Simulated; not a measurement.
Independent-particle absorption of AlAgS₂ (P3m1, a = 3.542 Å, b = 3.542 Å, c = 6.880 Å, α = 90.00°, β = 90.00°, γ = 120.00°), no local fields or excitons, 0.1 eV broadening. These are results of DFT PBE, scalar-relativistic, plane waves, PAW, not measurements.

Cutoff 420 eV; k points 9×9×4 on the computed 4-atom cell (Γ-centred); Gaussian smearing, width 0.02 eV; no spin polarisation. The spectrum is summed on a 14×14×6 mesh.

```xyz
4
Lattice="3.5420 0.0000 0.0000 -1.7710 3.0675 0.0000 0.0000 0.0000 6.8795" Properties=species:S:1:pos:R:3 pbc="T T T"
Al    0.0000    0.0000    0.0572
Ag    0.0000    2.0450    3.7378
S     0.0000    2.0450    1.3023
S     1.7710    1.0225    5.5317
```

photon energy (eV), ε2,zz and a bar:
```
      0.0       0.00
      0.4       0.00
      0.8       0.00
      1.2       0.00
      1.6       0.00
      2.0       0.02
      2.4       0.58 #
      2.8       5.29 ###########
      3.2      13.13 ###########################
      3.6       9.32 ###################
      4.0       5.55 ############
      4.4      13.78 #############################
      4.8      14.43 ##############################
      5.2       9.53 ####################
      5.6       7.95 #################
      6.0       7.54 ################
      6.4       8.03 #################
      6.8       9.78 ####################
      7.2       9.56 ####################
      7.6       7.52 ################
      8.0       6.06 #############
      8.4       5.92 ############
      8.8       6.05 #############
      9.2       4.40 #########
      9.6       3.75 ########
     10.0       3.15 #######
     10.4       2.70 ######
     10.8       2.12 ####
     11.2       2.15 ####
     11.6       1.44 ###
     12.0       1.17 ##
     12.4       0.95 ##
     12.8       0.88 ##
     13.2       0.85 ##
     13.6       0.79 ##
     14.0       0.70 #
```

The strongest peak lies near 4.6 eV. ε∞ (xx, yy, zz) = 7.9, 7.9, 9.1.

Cost: 1 run of about 3 core-minutes, on Arm Neoverse V1 (shared hosts).